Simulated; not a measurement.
# SnS2: relaxation, part 2 of 4

Aim: relax the structure. Runs: cell and atoms relaxed (PAW); cell relaxed at 2 GPa (PAW); cell relaxed at 4 GPa (PAW); cell relaxed at 7 GPa (PAW); cell relaxed at 10 GPa (PAW); cell relaxed at 15 GPa (PAW).

DFT LDA. The steps go on from the part before.

### Step 6. More of the same log: cell relaxed at 4 GPa

The log, continued:

```text
SCF iter   4: F=—  HF=-7619.746343 eV  |F-HF|=—  |Δ(HF+E_count)|=   2.22e-6  Δρ=2.77e-5  dr2=5.55e-7  ethr=2.37e-8  ⟨swp⟩=3.0  Hψ=690  notcnv=0  defer=2
SCF iter   5: F=—  HF=-7619.746344 eV  |F-HF|=—  |Δ(HF+E_count)|=   6.60e-7  Δρ=7.34e-6  dr2=2.45e-8  ethr=2.14e-9  ⟨swp⟩=2.1  Hψ=658  notcnv=0  defer=1
SCF iter   6: F=—  HF=-7619.746344 eV  |F-HF|=—  |Δ(HF+E_count)|=   6.21e-9  Δρ=9.38e-7  dr2=4.28e-10  ethr=9.43e-11  ⟨swp⟩=2.4  Hψ=690  notcnv=0  defer=1
SCF iter   7: F=-7619.746344 eV  HF=-7619.746344 eV  |F-HF|=1.00e-11  |Δ(HF+E_count)|=  1.80e-10  Δρ=2.19e-7  dr2=1.95e-11  ethr=1.00e-12  ⟨swp⟩=6.8  Hψ=1962  notcnv=0
SCF 5 converged in 7 iterations: F = -7619.746344 eV  dr2 = 1.95e-11
relax step   5: F+E_penalty+E_count = -7619.74634365 eV  Δ(F+E_penalty+E_count) = +3.755e-3 eV  max|allowed force component| = 1.872e-2 eV/Å  Δτ_max = 0.0038 Å  P = +3.914 GPa  Ω = 60.111 Å³  energy of the carried Pulay correction = +1.621e-3 eV  (7 SCF iters, accepted)
Crystal: 3 atoms, lattice volume = 59.676 Å³
Basis set: ecut = 420 eV, 1145 PW (Γ)
iter 1 solved again at ethr=6.72e-7 eV; its pass at ethr=3.10e-3 eV (dr2=1.75e-4 eV) is discarded
SCF iter   1: F=—  HF=-7619.737758 eV  |F-HF|=—  |Δ(HF+E_count)|=         —  Δρ=7.41e-4  dr2=1.47e-4  ethr=6.72e-7  ⟨swp⟩=2.0  Hψ=2482  notcnv=0  defer=21
automatic band count: iteration 1 solves 16 bands in place of 17: the levels show a gap, and the empty bands left out lie too high to hold charge; the band table lists the bands solved (type scf.n_extra_bands for more)
preconditioner: auto → Resta (q_TF=auto, 2.375 Å⁻¹)  ε∞=3.5  [insulator: Δε(μ)=0.790 eV  Ē_g=15.659 eV  n_scr=22 (ndim 8)  ℏωp=24.5 eV  f_vac=0.002  ε∞_Penn≈3.5]
SCF iter   2: F=—  HF=-7619.737747 eV  |F-HF|=—  |Δ(HF+E_count)|=   1.05e-5  Δρ=4.11e-4  dr2=4.69e-5  ethr=5.64e-7  ⟨swp⟩=1.0  Hψ=384  notcnv=0  defer=21
SCF iter   3: F=—  HF=-7619.737748 eV  |F-HF|=—  |Δ(HF+E_count)|=   2.72e-7  Δρ=3.01e-5  dr2=5.73e-7  ethr=1.80e-7  ⟨swp⟩=2.0  Hψ=653  notcnv=0  defer=21
SCF iter   4: F=-7619.737748 eV  HF=-7619.737748 eV  |F-HF|=1.46e-8  |Δ(HF+E_count)|=   1.47e-7  Δρ=7.95e-6  dr2=5.91e-8  ethr=1.15e-9  ⟨swp⟩=5.0  Hψ=1371  notcnv=0
SCF 6 converged in 4 iterations: F = -7619.737748 eV  dr2 = 5.91e-8
relax step   6: F+E_penalty+E_count = -7619.73774767 eV  Δ(F+E_penalty+E_count) = +8.596e-3 eV  max|allowed force component| = 3.708e-3 eV/Å  Δτ_max = 0.0153 Å  P = +4.003 GPa  Ω = 59.676 Å³  energy of the carried Pulay correction = +1.768e-3 eV  (4 SCF iters, dr2 threshold 3.00e-7 eV, accepted)
Crystal: 3 atoms, lattice volume = 59.670 Å³
iter 1 solved again at ethr=9.11e-9 eV; its pass at ethr=3.10e-3 eV (dr2=2.37e-6 eV) is discarded
SCF iter   1: F=—  HF=-7619.737622 eV  |F-HF|=—  |Δ(HF+E_count)|=         —  Δρ=6.34e-5  dr2=2.49e-6  ethr=9.11e-9  ⟨swp⟩=3.0  Hψ=2209  notcnv=0  defer=20
automatic band count: iteration 1 solves 16 bands in place of 17: the levels show a gap, and the empty bands left out lie too high to hold charge; the band table lists the bands solved (type scf.n_extra_bands for more)
preconditioner: auto → Resta (q_TF=auto, 2.376 Å⁻¹)  ε∞=3.5  [insulator: Δε(μ)=0.782 eV  Ē_g=15.654 eV  n_scr=22 (ndim 8)  ℏωp=24.5 eV  f_vac=0.003  ε∞_Penn≈3.5]
SCF iter   2: F=—  HF=-7619.737622 eV  |F-HF|=—  |Δ(HF+E_count)|=   5.11e-7  Δρ=3.35e-5  dr2=5.75e-7  ethr=9.11e-9  ⟨swp⟩=2.0  Hψ=457  notcnv=0  defer=20
SCF iter   3: F=—  HF=-7619.737622 eV  |F-HF|=—  |Δ(HF+E_count)|=   1.15e-7  Δρ=6.32e-6  dr2=2.66e-8  ethr=2.21e-9  ⟨swp⟩=2.6  Hψ=578  notcnv=0  defer=20
SCF iter   4: F=-7619.737622 eV  HF=-7619.737622 eV  |F-HF|=2.16e-10  |Δ(HF+E_count)|=   1.17e-9  Δρ=1.59e-6  dr2=1.29e-9  ethr=3.48e-11  ⟨swp⟩=5.0  Hψ=1416  notcnv=0
SCF 7 converged in 4 iterations: F = -7619.737622 eV  dr2 = 1.29e-9
relax step   7: F+E_penalty+E_count = -7619.73762177 eV  Δ(F+E_penalty+E_count) = +1.259e-4 eV  max|allowed force component| = 2.244e-4 eV/Å  Δτ_max = 0.0003 Å  P = +3.998 GPa  Ω = 59.670 Å³  energy of the carried Pulay correction = +1.769e-3 eV  (4 SCF iters, dr2 threshold 9.06e-9 eV, accepted)
Initial wavefunctions: pseudopotential atomic-orbital guess (no wavefunctions were taken with the density)
iter 1 solved again at ethr=6.10e-7 eV; its pass at ethr=3.10e-3 eV (dr2=1.59e-4 eV) is discarded
SCF iter   1: F=—  HF=-7619.736159 eV  |F-HF|=—  |Δ(HF+E_count)|=         —  Δρ=9.35e-5  dr2=5.86e-7  ethr=6.10e-7  ⟨swp⟩=2.2  Hψ=2884  notcnv=0  defer=45
preconditioner: auto → Resta (q_TF=auto, 2.376 Å⁻¹)  ε∞=3.3  [insulator: Δε(μ)=0.781 eV  Ē_g=16.142 eV  n_scr=22 (ndim 8)  ℏωp=24.5 eV  f_vac=0.003  ε∞_Penn≈3.3]
SCF iter   2: F=—  HF=-7619.736160 eV  |F-HF|=—  |Δ(HF+E_count)|=   8.68e-7  Δρ=4.82e-5  dr2=1.75e-7  ethr=2.25e-9  ⟨swp⟩=2.0  Hψ=713  notcnv=0  defer=41
SCF iter   3: F=—  HF=-7619.736160 eV  |F-HF|=—  |Δ(HF+E_count)|=   2.17e-7  Δρ=6.23e-6  dr2=1.04e-8  ethr=6.72e-10  ⟨swp⟩=2.4  Hψ=719  notcnv=0  defer=41
SCF iter   4: F=—  HF=-7619.736160 eV  |F-HF|=—  |Δ(HF+E_count)|=  2.80e-10  Δρ=9.11e-7  dr2=1.99e-10  ethr=3.99e-11  ⟨swp⟩=2.0  Hψ=521  notcnv=0  defer=41
SCF iter   5: F=-7619.736160 eV  HF=-7619.736160 eV  |F-HF|=1.82e-12  |Δ(HF+E_count)|=  4.55e-11  Δρ=1.14e-7  dr2=3.98e-12  ethr=1.00e-12  ⟨swp⟩=6.1  Hψ=1898  notcnv=0
SCF 8 converged in 5 iterations: F = -7619.736160 eV  dr2 = 3.98e-12
relax step   8: F+E_penalty+E_count = -7619.73616014 eV  Δ(F+E_penalty+E_count) = +1.462e-3 eV  max|allowed force component| = 1.345e-3 eV/Å  Δτ_max = 0.0000 Å  P = +3.993 GPa  Ω = 59.670 Å³  stress off target by 2.12e-2 GPa  SCF on the basis re-selected at this cell (its energy is not comparable with the rows above)  (5 SCF iters)
basis re-selected at this cell: Δ(F+E_penalty+E_count) = +1.462e-3 eV, ΔP = -0.005 GPa vs the last step (what re-selecting the basis moved, of the pressure what is left beyond the Pulay correction that the steps carried, after the strain that the cell walked since its last selection, with what the two solves' SCF thresholds leave and, on support functions, any second-order correction that the steps lacked; it is no measure of the basis error at this ecutwfc). The dense FFT grid was sized anew with the basis: this SCF ran on 25×25×36 points, the steps before it on 25×25×40, so part of this shift can come from that change (see relax.cell in the input reference). This SCF's stress stands 2.12e-2 GPa from its target on what of the cell is left free (relax.cell.stress_tol is 5.00e-2 GPa) and its largest allowed force component is 1.34e-3 eV/Å (relax.f_tol is 2.00e-3 eV/Å): within both
SCF converged after 5 iterations
Free energy (F): -7619.736160 eV
Harris-Foulkes:  -7619.736160 eV  (|F-HF|=1.82e-12)
Internal energy: -7619.736160 eV  (E = F + TS)
E sigma→0 (E₀):  -7619.736160 eV
Fermi energy:    8.724399 eV
--- Per-component energies (eV) ---
  E_band       = -79.681423
  E_kinetic    = 405.704366
  E_local      = -1310.528773  (includes V_loc(G=0)·N_el)
  E_nonlocal   = 33.603653
  E_hartree    = 720.560629
  E_xc         = -571.286633
  E_vxc        = -274.275144  (∫ρ·V_xc dr)
  E_paw        = -5138.422969  (= ΣΔE_a)
  E_vpaw       = -375.306776  (= ΣTr[D̂ρ^β])
  E_aug_tail   = 0.000002  (compensation charges beyond the density's cutoff)
  E_ewald      = -1760.097729
  E_core_change = 0.731293  (= ΣΔE_core)
  E_smearing   = -0.000000  (= −TS)
  E_closure    = -0.000000  (closes the sum)
  Σ components = -7619.736160   (vs F -7619.736160, Δ=0.00e0)
--- Forces (eV/Å), atoms counted from 1 ---
  atom   1  Sn     0.00000000     0.00000000     0.00000000
  atom   2  S      0.00000000     0.00000000     0.00134494
  atom   3  S     -0.00000000    -0.00000000    -0.00134494
  max |Σ_I F_I| component: 3.70e-17 eV/Å
--- Stress (GPa, compression-positive) ---
        3.999747       0.000000       0.000000
        0.000000       3.999747       0.000000
        0.000000       0.000000       3.978832
  P = ⅓ Tr σ = 3.9928 GPa (39.928 kbar)
--- Relaxed structure (7 steps of the walk, 6 accepted, 1 SCFs on fresh bases) ---
  F+E_penalty+E_count = -7619.73616014 eV   max|allowed force component| = 1.345e-3 eV/Å   (the final SCF, on the basis selected at the relaxed cell)
  cell:  # Å, volume = 59.6703 Å³
    - [3.5960991281663515, 2.857953289918147e-12, 8.78338550044292e-18]
    - [-1.798049564085651, 3.1143131995177034, -8.056550143360685e-30]
    - [1.3787232235613146e-17, 7.960062242611144e-18, 5.328002701634547]
  atoms:
    - { symbol: Sn, position: [-8.803058984787769e-35, 5.102181229221505e-36, -8.367102237305082e-19] }
    - { symbol: S, position: [0.3333333333333335, 0.6666666666666669, 0.27472984147553975] }
    - { symbol: S, position: [0.6666666666666669, 0.33333333333333337, 0.7252701585244603] }
```

Wall time 7.8 s (1 thread of Arm Neoverse V2, shared host); peak memory 0.31 GiB.

Step by step:

| step | energy from step 1 (eV/cell) | largest force component (eV/Å) | pressure (GPa) | volume (Å³) |
| --- | --- | --- | --- | --- |
| 1 | 0.0000 | 0.0054 | 0.02 | 65.14 |
| 2 | 0.1367 | 0.2788 | 6.04 | 58.02 |
| 3 | 0.0436 | 0.0196 | 3.65 | 60.36 |
| 4x | 0.0635 | 0.2602 | 5.34 | 59.63 |
| 5 | 0.0474 | 0.0187 | 3.91 | 60.11 |
| 6 | 0.0560 | 0.0037 | 4.00 | 59.68 |
| 7 | 0.0561 | 0.0002 | 4.00 | 59.67 |
| 8 | 0.0575 | 0.0013 | 3.99 | 59.67 |

Step 1 is the start. Step 8 repeats the geometry before on a plane-wave basis chosen anew for that cell, so the energy can jump there without any move; the table keeps such jumps. 1 step was tried and not accepted (marked x).

| input's cell | before | after | change |
| --- | --- | --- | --- |
| a (Å) | 3.632 | 3.596 | -1.0 % |
| b (Å) | 3.632 | 3.596 | -1.0 % |
| c (Å) | 5.701 | 5.328 | -6.6 % |
| volume (Å³/atom) | 21.71 | 19.89 | -8.4 % |

The largest move, 0.09 Å, apart from the change of the cell, is shared by several atoms, S2 among them.

[end of part 2 of 4]
